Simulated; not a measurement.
Something may be wrong with this calculation of TiZn3.

input.yaml

```yaml
crystal:
  lattice:
    - [3.88083322, 0.0, 0.0]
    - [0.0, 3.88083322, 0.0]
    - [0.0, 0.0, 3.88083322]
  atoms:
    - { symbol: Zn, position: [0.5, 0.0, 0.5] }
    - { symbol: Zn, position: [0.5, 0.5, 0.0] }
    - { symbol: Zn, position: [0.0, 0.5, 0.5] }
    - { symbol: Ti, position: [0.0, 0.0, 0.0] }
hamiltonian:
  xc: lda
  pseudopotentials: { kind: paw }
kpoints:
  mp_grid: { grid: [7, 7, 7], kspacing: 0.3 }
scf:
  occupations: { method: fermi_dirac, width: 0.05 }
  max_iter: 60
output:
  forces: true
  stress: true
  eigenvalues: true
relax:
  f_tol: 0.01
  max_steps: 40
  cell: { stress_tol: 0.05 }
```

Potentials or basis: built-in PAW.

Command:

```console
$ dft run input.yaml --threads 2 --pin off --max-ram 5632MiB --backend cpu --events-out ev --progress --plain --runs-dir out
```

Output:

```text
Error: invalid value for `kpoints.mp_grid.kspacing`: mutually exclusive with `grid` — set one or the other
```

**Question.** How did it end, and where is the flaw?

**Answer.** The program refused the input. The input holds a flaw that was put in on purpose: a mesh with a zero or a mesh and a spacing (kpoints.mp_grid.kspacing = 0.3).
